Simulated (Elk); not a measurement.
## Band table of Ta2H, speed of light × 100

```yaml
crystal:
  lattice:
    - [1.72050, -2.37147, 0.00000]
    - [1.72050, 2.37147, 0.00000]
    - [0.00000, 0.00000, 4.75857]
  atoms:
    - { symbol: Ta, position: [0.00000, 0.50000, 0.26457] }
    - { symbol: Ta, position: [0.50000, 0.00000, 0.73543] }
    - { symbol: H, position: [0.00000, 0.00000, 0.00000] }
```

The cell is Materials Project entry mp-24082, used as a structure alone.

Level of theory: DFT with LDA, non-relativistic, in Elk 11.2.3 (with local patches); a Γ-centred 11×11×7 k mesh, Fermi–Dirac smearing of 0.054 eV, R·Kmax = 7.5, lmax = 8, sphere radii Ta 2.31, H 1.15 bohr, no spin polarisation. all-electron APW+lo with Dirac cores.

This run: speed of light scaled by 100.

The speed of light is scaled for the sake of the experiment: × 100 is the non-relativistic limit, where spin–orbit splittings vanish.

Elk's basis wasn't converged run by run.

Path points, in fractions of the reciprocal vectors: Γ (0.000, 0.000, 0.000), Y (-0.500, 0.500, 0.000), C0 (-0.382, 0.618, 0.000), Σ0 (0.382, 0.382, 0.000), Z (0.000, 0.000, 0.500), A0 (0.382, 0.382, 0.500), E0 (-0.382, 0.618, 0.500), T (-0.500, 0.500, 0.500). The distance column jumps between branches of the path. Levels in eV from the Fermi level; bands 23 to 34, counted from the lowest band of the run. The gap is zero.

```
# k(1/Å) point b23 b24 b25 b26 b27 b28 b29 b30 b31 b32 b33 b34
0.000 Γ -7.80 -3.86 -2.78 -0.13 -0.10 -0.07 0.88 2.57 3.36 3.36 3.73 6.41
0.221 - -7.60 -3.63 -2.57 -0.59 -0.09 0.21 0.49 2.53 2.79 2.85 4.73 6.35
0.442 - -7.10 -3.13 -2.38 -0.90 -0.59 -0.02 1.01 1.68 2.50 2.73 6.17 6.20
0.662 - -6.63 -2.91 -2.87 -1.34 -0.57 0.29 1.41 2.38 2.67 2.96 5.94 7.52
0.883 - -6.52 -3.36 -3.31 -1.97 -0.41 1.97 2.39 3.08 3.42 4.00 5.74 8.34
1.104 - -6.67 -3.77 -3.72 -2.38 0.25 3.26 3.29 3.97 4.58 5.41 5.79 8.02
1.325 Y -6.76 -3.96 -3.85 -2.52 0.68 3.27 3.49 5.48 5.48 5.52 6.45 6.77
1.541 - -6.68 -3.74 -3.59 -2.47 0.42 3.33 3.39 4.53 4.77 5.20 5.87 7.21
1.757 C0 -6.48 -3.20 -2.88 -2.28 -0.16 2.72 3.02 3.59 4.07 4.47 4.88 8.04
3.394 Σ0 -6.48 -3.20 -2.88 -2.28 -0.16 2.72 3.02 3.59 4.07 4.47 4.88 8.04
3.626 - -6.25 -2.60 -1.93 -1.83 -0.80 1.59 1.73 3.46 3.77 3.96 4.05 8.98
3.858 - -6.20 -2.15 -1.41 -1.40 -1.13 0.71 0.79 2.44 3.85 3.93 3.97 8.75
4.091 - -6.51 -2.28 -1.83 -1.16 -0.31 0.17 0.22 1.55 3.80 3.90 4.05 8.40
4.323 - -7.08 -2.76 -2.60 -0.55 -0.08 -0.03 0.80 1.04 3.63 3.72 3.82 7.52
4.555 - -7.60 -3.56 -2.75 -0.13 -0.13 -0.08 0.74 2.10 3.41 3.44 3.76 6.71
4.787 Γ -7.80 -3.86 -2.78 -0.13 -0.10 -0.07 0.88 2.57 3.36 3.36 3.73 6.41
5.007 - -7.60 -3.79 -2.65 -0.66 -0.09 0.15 0.83 2.59 3.04 3.39 3.57 5.63
5.228 - -7.14 -3.73 -2.33 -1.34 -0.52 0.67 0.95 2.65 2.67 3.17 3.23 4.06
5.448 Z -6.86 -3.77 -2.15 -1.48 -0.89 0.52 1.91 2.59 2.66 2.84 2.89 3.14
5.680 - -6.78 -3.48 -2.06 -1.53 -1.12 -0.15 2.17 2.80 2.86 2.89 3.22 3.60
5.912 - -6.63 -2.71 -1.75 -1.61 -1.52 -1.05 2.73 2.73 2.88 3.23 4.16 4.83
6.144 - -6.48 -2.22 -1.95 -1.64 -1.17 -1.07 2.44 2.77 3.34 3.62 5.48 6.00
6.377 - -6.33 -2.35 -2.09 -1.62 -0.64 -0.60 2.27 2.79 3.60 3.62 6.91 7.35
6.609 - -6.18 -2.20 -1.93 -1.66 -1.01 -0.91 2.54 3.16 3.55 3.65 8.15 9.05
6.841 A0 -6.09 -1.97 -1.88 -1.84 -1.57 -1.29 3.05 3.34 3.44 4.07 8.82 9.48
8.478 E0 -6.09 -1.97 -1.88 -1.84 -1.57 -1.29 3.05 3.34 3.44 4.07 8.82 9.48
8.694 - -6.05 -2.70 -2.57 -1.97 -0.73 -0.43 1.99 2.54 4.77 5.13 8.60 8.60
8.910 T -6.05 -2.97 -2.84 -2.02 0.02 0.25 1.12 1.82 5.85 6.08 7.02 8.01
```

Timing: the Elk run behind this (3 atoms in its input) took 4.4 min of wall time on one thread of Arm Neoverse V2. The command was `OMP_NUM_THREADS=1 elk`. The host was shared with other jobs.
